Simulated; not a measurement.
# Structures of CsCaF3: which is lowest?

Plane-wave DFT with scalar-relativistic PAW potentials, cutoff 420 eV, Γ-centred meshes chosen by cell and gap, Gaussian smearing with energies taken to zero width. Every cell was relaxed (cell and atoms) in a run of its own, within the symmetry of its start. Functional: PBE.

Relaxed structures (starts from databases or built by putting these elements on another compound's sites):
A. Pm-3m, 5 atoms in the computed cell, a = 4.579 Å; sites (symmetry × multiplicity) Cs m-3m × 1, Ca m-3m × 1, F 4/mm.m × 3; start: database
B. R-3, 10 atoms in the computed cell, a = 6.332 Å, c = 19.261 Å; sites (symmetry × multiplicity) Cs 3. × 6, Ca 3. × 6, F 1 × 18; start: built

**Question.** Rank them by energy. Could pressure change the order?

**Answer.**
```tsv
structure	group	E − E(lowest) (meV/atom)	V (Å³/atom)	gap on mesh (eV)
A	Pm-3m	0.0	19.20	6.93
B	R-3	51	22.29	6.13
```

A is lowest, 51 meV/atom under B. The lowest is also the densest of these, so pressure wouldn't bring one of the others in at first order. Other structures may lie lower than all of these, and vibrations aren't counted.

Spin-orbit coupling is left out, which matters for the bands of heavy elements.

Cost: of two timed runs behind this (PBE cell relaxation; inputs of 5 to 10 atoms), the shorter took 11 s of wall time and the longer 2.2 min, on one thread of Intel Xeon Platinum 8375C (Ice Lake) or virtual AMD Turin (Zen 5). The hosts were shared, so the times are rough. The program was a development build.
